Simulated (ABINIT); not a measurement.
# MgSe (F-43m) in ABINIT: notebook

The runs below take MgSe through relaxation of cell and atoms, single point, with PBEsol.

All numbers are computed with ABINIT 10.8.3 (patched build); they aren't measurements. Logs are shortened: lines on timing, memory, paths and dates and some standing lists are left out, and cuts for length are marked. The log counts tension as positive stress, the text compression.

## Step 1: Starting point

Symmetry: F-43m, No. 216, cubic system. Conventional cell: a = 5.938 Å, b = 5.938 Å, c = 5.938 Å, α = 90.00°, β = 90.00°, γ = 90.00°. Se (site symmetry -43m) is surrounded by 4 Mg at 2.57 Å. Around Mg (site symmetry -43m) lie 4 Se at 2.57 Å.

The cell comes from a database or a generator and needn't be the stable form of this composition.

## Step 2: Relaxation of cell and atoms, PBEsol

File run.abi:

```
# Pseudopotentials
pp_dirpath "./"
pseudos "Se.GGA_PBE-JTH.xml, Mg.GGA_PBE-JTH.xml"

# Structure
acell 3*1.0
rprim
     0.0000000000     5.6104602259     5.6104602259
     5.6104602259     0.0000000000     5.6104602259
     5.6104602259     5.6104602259     0.0000000000
ntypat 2
znucl 34 12
natom 2
typat 1 2
chkprim 0
chksymtnons 0
tolsym 1.0e-6
xred
            3/4            3/4            3/4
            0.0            0.0            0.0

# Plane-wave basis
ecut 19.0
pawecutdg 38.0
pawxcdev 0
ecutsm 0.5

# k points
kptopt 1
ngkpt 6 6 6
nshiftk 1
shiftk 0.0 0.0 0.0

# Exchange and correlation
ixc -116133

# Bands and occupations
nband 12
occopt 3
tsmear 0.00183747

# SCF cycle
nstep 80
tolvrs 1.0e-10

# Output
iomode 3
prteig 0
prtebands 0
prtwf 0
prtden 0

# Relaxation
ionmov 2
optcell 2
ntime 50
tolmxf 2.0e-5
dilatmx 1.08
```

Potentials or basis: JTH PAW PBE v2.0.

Launch:

```console
abinit run.abi > log 2>&1
```

run.abo:

```text
.Version 10.8.3 of ABINIT
 Symmetries : space group F-4 3 m (#216); Bravais cF (face-center cubic)
================================================================================
 Values of the parameters that define the memory need of the present run
     intxc =       0    ionmov =       2      iscf =      17    lmnmax =       8
     lnmax =       4     mgfft =      36  mpssoang =       2    mqgrid =    3001
     natom =       2  nloc_mem =       2    nspden =       1   nspinor =       1
    nsppol =       1      nsym =      24    n1xccc =       1    ntypat =       2
    occopt =       3   xclevel =       2
       mpw =        1776          nfft =       46656          nkpt =          16
 PAW method is used; the additional fine FFT grid is defined by:
   mgfftf=        48    nfftf =    110592
================================================================================
================================================================================

--------------------------------------------------------------------------------
------------- Echo of variables that govern the present computation ------------
--------------------------------------------------------------------------------
 -outvars: echo values of preprocessed input variables --------
            acell      1.0000000000E+00  1.0000000000E+00  1.0000000000E+00 Bohr
              amu      7.89600000E+01  2.43050000E+01
          chkprim           0
      chksymtnons           0
          dilatmx      1.08000000E+00
             ecut      1.90000000E+01 Hartree
           ecutsm      5.00000000E-01 Hartree
           ionmov           2
              ixc     -116133
         kptrlatt        6    0    0      0    6    0      0    0    6
          kptrlen      4.76063337E+01
            natom           2
            nband          12
            ngfft          36      36      36
          ngfftdg          48      48      48
             nkpt          16
            nstep          80
             nsym          24
            ntime          50
           ntypat           2
           occopt           3
          optcell           2
        pawecutdg      3.80000000E+01 Hartree
         pawxcdev           0
           prtden           0
        prtebands           0
           prteig           0
            prtwf           0
            rprim      0.0000000000E+00  5.6104602259E+00  5.6104602259E+00
                       5.6104602259E+00  0.0000000000E+00  5.6104602259E+00
                       5.6104602259E+00  5.6104602259E+00  0.0000000000E+00
          spgroup         216
           tolmxf      2.00000000E-05
           tolsym      1.00000000E-06
           tolvrs      1.00000000E-10
           tsmear      1.83747000E-03 Hartree
            typat      1  2
           useylm           1
           xangst      4.4533915383E+00  4.4533915383E+00  4.4533915383E+00
                       0.0000000000E+00  0.0000000000E+00  0.0000000000E+00
            xcart      8.4156903389E+00  8.4156903389E+00  8.4156903389E+00
                       0.0000000000E+00  0.0000000000E+00  0.0000000000E+00
             xred      7.5000000000E-01  7.5000000000E-01  7.5000000000E-01
                       0.0000000000E+00  0.0000000000E+00  0.0000000000E+00
            znucl       34.00000   12.00000

================================================================================

 chkinp: Checking input parameters for consistency.

================================================================================
== DATASET  1 ==================================================================

--- !DatasetInfo
iteration_state: {dtset: 1, }
dimensions: {natom: 2, nkpt: 16, mband: 12, nsppol: 1, nspinor: 1, nspden: 1, mpw: 1776, }
cutoff_energies: {ecut:  19.0, pawecutdg:  38.0, }
electrons: {nelect:   1.60000000E+01, charge:   0.00000000E+00, occopt:   3.00000000E+00, tsmear:   1.83747000E-03, }
meta: {optdriver: 0, ionmov: 2, optcell: 2, iscf: 17, paral_kgb: 0, }
...

 Real(R)+Recip(G) space primitive vectors, cartesian coordinates (Bohr,Bohr^-1):
 R(1)=  0.0000000  5.6104602  5.6104602  G(1)= -0.0891192  0.0891192  0.0891192
 R(2)=  5.6104602  0.0000000  5.6104602  G(2)=  0.0891192 -0.0891192  0.0891192
 R(3)=  5.6104602  5.6104602  0.0000000  G(3)=  0.0891192  0.0891192 -0.0891192
 Unit cell volume ucvol=  3.5320387E+02 bohr^3
 Angles (23,13,12)=  6.00000000E+01  6.00000000E+01  6.00000000E+01 degrees

 Coarse grid specifications (used for wave-functions):

 getcut: wavevector=  0.0000  0.0000  0.0000  ngfft=  36  36  36
         ecut(hartree)=     22.162   => boxcut(ratio)=   2.14103

 Fine grid specifications (used for densities):

 getcut: wavevector=  0.0000  0.0000  0.0000  ngfft=  48  48  48
         ecut(hartree)=     44.323   => boxcut(ratio)=   2.01859

--- Pseudopotential description ------------------------------------------------
- pspini: atom type   1  psp file is ./Se.GGA_PBE-JTH.xml
 Pseudopotential format is: paw10
 basis_size (lnmax)=  4 (lmn_size=  8), orbitals=   0   0   1   1
 Spheres core radius: rc_sph= 2.21132333
 Shapefunction is BESSEL type: shapef(r,l)=aa(1,l)*jl(q(1,l)*r)+aa(2,l)*jl(q(2,l)*r)
 Radius for shape functions =  2.00656599
 Compensation charge density is not taken into account in XC energy/potential

- pspini: atom type   2  psp file is ./Mg.GGA_PBE-JTH.xml
 Pseudopotential format is: paw10
 basis_size (lnmax)=  4 (lmn_size=  8), orbitals=   0   0   1   1
 Spheres core radius: rc_sph= 1.90157919
 Shapefunction is SIN type: shapef(r)=[sin(pi*r/rshp)/(pi*r/rshp)]**2
 Radius for shape functions =  1.70710089
 Compensation charge density is not taken into account in XC energy/potential

   6.84713054E+02                                ecore*ucvol(ha*bohr**3)
--------------------------------------------------------------------------------

================================================================================

=== [ionmov= 2] Broyden-Fletcher-Goldfarb-Shanno method (forces)
================================================================================

--- Iteration: ( 1/50) Internal Cycle: (1/1)
--------------------------------------------------------------------------------

---SELF-CONSISTENT-FIELD CONVERGENCE--------------------------------------------

--- !BeginCycle
iteration_state: {dtset: 1, itime: 1, icycle: 1, }
solver: {iscf: 17, nstep: 80, nline: 4, wfoptalg: 10, }
tolerances: {tolvrs: 1.00E-10, }
...
[... 163 lines left out ...]
 -8.41451632235746E-30 -8.41451632235746E-30  8.41451632235746E-30
 Scale of Primitive Cell (acell) [bohr]
  7.93472038400100E+00  7.93472038400100E+00  7.93472038400100E+00
 Real space primitive translations (rprimd) [bohr]
  0.00000000000000E+00  5.61069459034623E+00  5.61069459034623E+00
  5.61069459034623E+00  0.00000000000000E+00  5.61069459034623E+00
  5.61069459034623E+00  5.61069459034623E+00  0.00000000000000E+00
 Unitary Cell Volume (ucvol) [Bohr^3]=  3.53248139541145E+02
 Angles (23,13,12)= [degrees]
  6.00000000000000E+01  6.00000000000000E+01  6.00000000000000E+01
 Lengths [Bohr]
  7.93472038400100E+00  7.93472038400100E+00  7.93472038400100E+00
 Stress tensor in cartesian coordinates (strten) [Ha/bohr^3]
 -1.18859576262505E-06  0.00000000000000E+00  0.00000000000000E+00
  0.00000000000000E+00 -1.18859576262505E-06  0.00000000000000E+00
  0.00000000000000E+00  0.00000000000000E+00 -1.18859576262766E-06
 Total energy (etotal) [Ha]= -7.31098009522775E+01

 Difference of energy with previous step (new-old):
           Absolute (Ha)=-5.70235E-08
           Relative     =-7.79971E-10

--- Iteration: ( 3/50) Internal Cycle: (1/1)
--------------------------------------------------------------------------------

---SELF-CONSISTENT-FIELD CONVERGENCE--------------------------------------------

--- !BeginCycle
iteration_state: {dtset: 1, itime: 3, icycle: 1, }
solver: {iscf: 17, nstep: 80, nline: 4, wfoptalg: 10, }
tolerances: {tolvrs: 1.00E-10, }
...
[... 65 lines left out ...]
 -2.01948391736579E-28 -1.34632261157719E-28  2.01948391736579E-28
 Scale of Primitive Cell (acell) [bohr]
  7.93665477899440E+00  7.93665477899440E+00  7.93665477899440E+00
 Real space primitive translations (rprimd) [bohr]
  0.00000000000000E+00  5.61206241416356E+00  5.61206241416356E+00
  5.61206241416356E+00  0.00000000000000E+00  5.61206241416356E+00
  5.61206241416356E+00  5.61206241416356E+00  0.00000000000000E+00
 Unitary Cell Volume (ucvol) [Bohr^3]=  3.53506556220894E+02
 Angles (23,13,12)= [degrees]
  6.00000000000000E+01  6.00000000000000E+01  6.00000000000000E+01
 Lengths [Bohr]
  7.93665477899440E+00  7.93665477899440E+00  7.93665477899440E+00
 Stress tensor in cartesian coordinates (strten) [Ha/bohr^3]
 -2.92782725928170E-09  0.00000000000000E+00  0.00000000000000E+00
  0.00000000000000E+00 -2.92782725928170E-09  0.00000000000000E+00
  0.00000000000000E+00  0.00000000000000E+00 -2.92782725841434E-09
 Total energy (etotal) [Ha]= -7.31098011052691E+01

 Difference of energy with previous step (new-old):
           Absolute (Ha)=-1.52992E-07
           Relative     =-2.09263E-09

 At Broyd/MD step   3, gradients are converged :
  max grad (force/stress) = 2.9278E-07 < tolmxf= 2.0000E-05 ha/bohr (free atoms)

================================================================================

 ----iterations are completed or convergence reached----

 Mean square residual over all n,k,spin=   27.114E-15; max=  24.863E-14
 reduced coordinates (array xred) for    2 atoms
       0.750000000000      0.750000000000      0.750000000000
       0.000000000000      0.000000000000     -0.000000000000
 rms dE/dt=  2.5780E-28; max dE/dt=  4.0390E-28; dE/dt below (all hartree)
    1       0.000000000000      0.000000000000      0.000000000000
    2      -0.000000000000     -0.000000000000      0.000000000000

 cartesian coordinates (angstrom) at end:
    1      4.45466330058885     4.45466330058885     4.45466330058885
    2     -0.00000000000000    -0.00000000000000     0.00000000000000

 cartesian forces (hartree/bohr) at end:
    1      0.00000000000000     0.00000000000000    -0.00000000000000
    2     -0.00000000000000    -0.00000000000000     0.00000000000000
 frms,max,avg= 3.1735524E-29 4.7979602E-29   0.000E+00  0.000E+00  0.000E+00 h/b

 cartesian forces (eV/Angstrom) at end:
    1      0.00000000000000     0.00000000000000    -0.00000000000000
    2     -0.00000000000000    -0.00000000000000     0.00000000000000
 frms,max,avg= 1.6319063E-27 2.4672103E-27   0.000E+00  0.000E+00  0.000E+00 e/A
 length scales=  7.936654778994  7.936654778994  7.936654778994 bohr
              =  4.199896836999  4.199896836999  4.199896836999 angstroms
 Fermi (or HOMO) energy (hartree) =   0.04982   Average Vxc (hartree)=  -0.31072
 Eigenvalues (hartree) for nkpt=  16  k points:
 kpt#   1, nband= 12, wtk=  0.00463, kpt=  0.0000  0.0000  0.0000 (reduced coord)
  -2.71565   -1.50081   -1.50081   -1.50081   -0.42617    0.00132    0.00132    0.00132
   0.09397    0.26124    0.26124    0.26124
      occupation numbers for kpt#   1
   2.00000    2.00000    2.00000    2.00000    2.00000    2.00000    2.00000    2.00000
   0.00000    0.00000    0.00000    0.00000
 prteigrs : prtvol=0 or 1, do not print more k-points.

--- !EnergyTerms
iteration_state     : {dtset: 1, itime: 3, icycle: 1, }
comment             : Components of total free energy in Hartree
kinetic             :  6.92032704874189E+00
hartree             :  1.93945585103611E+01
xc                  : -7.45765601849853E+00
Ewald energy        : -3.20636828925091E+01
psp_core            :  1.93691755297051E+00
local_psp           : -5.60907193206029E+01
PAW spherical_terms : -5.74954636461606E+00
internal            : -7.31098014841531E+01
'-kT*entropy'       : -2.26493762490692E-14
total_energy        : -7.31098014841531E+01
total_energy_eV     : -1.98941904655229E+03
...

--- !EnergyTermsDC
iteration_state     : {dtset: 1, itime: 3, icycle: 1, }
comment             : '"Double-counting" decomposition of free energy'
band_energy         : -1.55604846838396E+01
Ewald energy        : -3.20636828925091E+01
psp_core            :  1.93691755297051E+00
xc_dc               : -2.16883034293273E+01
PAW spherical_terms : -5.73424765256356E+00
internal            : -7.31098011052691E+01
'-kT*entropy'       : -2.26493762490692E-14
total_energy_dc     : -7.31098011052691E+01
total_energy_dc_eV  : -1.98941903624233E+03
...

--- !EnergyTermsWithPAWCore
iteration_state     : {dtset: 1, itime: 3, icycle: 1, }
comment             : 'Components of total free energy, including PAW core contributions'
Total energy        : -2.62843701872007E+03
Total energy DC     : -2.62843701834118E+03
Total energy (eV)   : -7.15234149396265E+04
Total energy DC (eV): -7.15234149293166E+04
...

 Cartesian components of stress tensor (hartree/bohr^3)
  sigma(1 1)= -2.92782726E-09  sigma(3 2)=  0.00000000E+00
  sigma(2 2)= -2.92782726E-09  sigma(3 1)=  0.00000000E+00
  sigma(3 3)= -2.92782726E-09  sigma(2 1)=  0.00000000E+00

-Cartesian components of stress tensor (GPa)         [Pressure=  8.6140E-05 GPa]
- sigma(1 1)= -8.61396519E-05  sigma(3 2)=  0.00000000E+00
- sigma(2 2)= -8.61396519E-05  sigma(3 1)=  0.00000000E+00
- sigma(3 3)= -8.61396519E-05  sigma(2 1)=  0.00000000E+00

== END DATASET(S) ==============================================================
================================================================================

 -outvars: echo values of variables after computation  --------
            acell      7.9366547790E+00  7.9366547790E+00  7.9366547790E+00 Bohr
           etotal     -7.3109801105E+01
            fcart      2.3989801114E-29  1.1994900557E-29 -4.7979602229E-29
                      -2.3989801114E-29 -1.1994900557E-29  4.7979602229E-29
            rprim      0.0000000000E+00  7.0710678119E-01  7.0710678119E-01
                       7.0710678119E-01  0.0000000000E+00  7.0710678119E-01
                       7.0710678119E-01  7.0710678119E-01  0.0000000000E+00
           strten     -2.9278272593E-09 -2.9278272593E-09 -2.9278272584E-09
                       0.0000000000E+00  0.0000000000E+00  0.0000000000E+00
           xangst      4.4546633006E+00  4.4546633006E+00  4.4546633006E+00
                      -3.3090225288E-30 -2.5151408005E-30  8.3393041299E-30
             xred      7.5000000000E-01  7.5000000000E-01  7.5000000000E-01
                       1.5376895921E-30  1.2703691434E-30 -2.3846023543E-30
 Calculation completed.
```

It took 41 s on 1 thread of Arm Neoverse V1, shared host; peak memory 0.11 GiB.

Results:

```yaml
Free_energy: -1989.4190 eV
Relaxed_volume: 26.19 Å³/atom
Relaxed_cell: a = 4.200 Å, b = 4.200 Å, c = 4.200 Å, α = 60.00°, β = 60.00°, γ = 60.00°
Space_group_after_relaxing_to_0.05_Å: F-43m (No. 216)
Energy_gained_by_relaxing: 0.0 meV/atom
Ionic_steps: 3
Pressure_after_relaxing: 0.0 GPa
Band_gap_on_the_k_mesh: 2.52 eV, direct
```

Final structure:
```
Se Mg
1.0
     0.00000    2.96978    2.96978
     2.96978    0.00000    2.96978
     2.96978    2.96978    0.00000
Se Mg
1 1
Cartesian
  4.4547 4.4547 4.4547
  0.0000 0.0000 0.0000
```

Caveat: the PAW data sets were made with another functional, which shifts forces and pressure a little. A k mesh can miss the band edges.

## Step 3: Single point, PBEsol (cell relaxed)

File run.abi:

```
# Pseudopotentials
pp_dirpath "./"
pseudos "Se.GGA_PBE-JTH.xml, Mg.GGA_PBE-JTH.xml"

# Structure
acell 7.9366547904 7.9366547904 7.9366547904
rprim
     0.0000000000     0.7071067812     0.7071067812
     0.7071067812     0.0000000000     0.7071067812
     0.7071067812     0.7071067812     0.0000000000
ntypat 2
znucl 34 12
natom 2
typat 1 2
xred
     0.7500000000     0.7500000000     0.7500000000
     0.0000000000     0.0000000000     0.0000000000
chkprim 0
chksymtnons 0
tolsym 1.0e-6

# Plane-wave basis
ecut 517.016339 eV
pawecutdg 38.0
pawxcdev 0

# k points
kptopt 1
ngkpt 6 6 6
nshiftk 1
shiftk 0.0 0.0 0.0

# Exchange and correlation
ixc -116133

# Bands and occupations
nband 12
occopt 3
tsmear 0.00183747

# SCF cycle
nstep 100
tolvrs 1.0e-9

# Output
iomode 3
prtwf 0
prtden 0
prteig 0
prtebands 0
prtvol 2
```

Potentials or basis: JTH PAW PBE v2.0.

Launch:

```console
abinit run.abi > log 2>&1
```

Run time: 15 s. Hardware: 1 thread of Arm Neoverse V1, shared host; peak memory 0.1 GiB.

Results (log left out):

* Free energy: -1989.4201 eV
* Pressure: -0.2 GPa
* Band gap on the k mesh: 2.52 eV, direct
* Valence electrons inside the program's atomic spheres: Se 4.04; Mg 8.21

Levels at points of the mesh, in eV from the valence-band top:
```
           k point  band 5  band 6  band 7  band 8  band 9  band 10  band 11  band 12
(0.00, 0.00, 0.00)  -11.63    0.00    0.00    0.00    2.52     7.07     7.07     7.07
(0.50, 0.00, 0.00)  -11.06   -3.25   -0.37   -0.37    4.14     6.86     6.86     8.03
(0.50, 0.50, 0.00)  -10.88   -2.97   -1.12   -1.12    3.28     4.81    10.63    11.23
```

Caveat: the PAW data sets were made with another functional, which shifts forces and pressure a little.
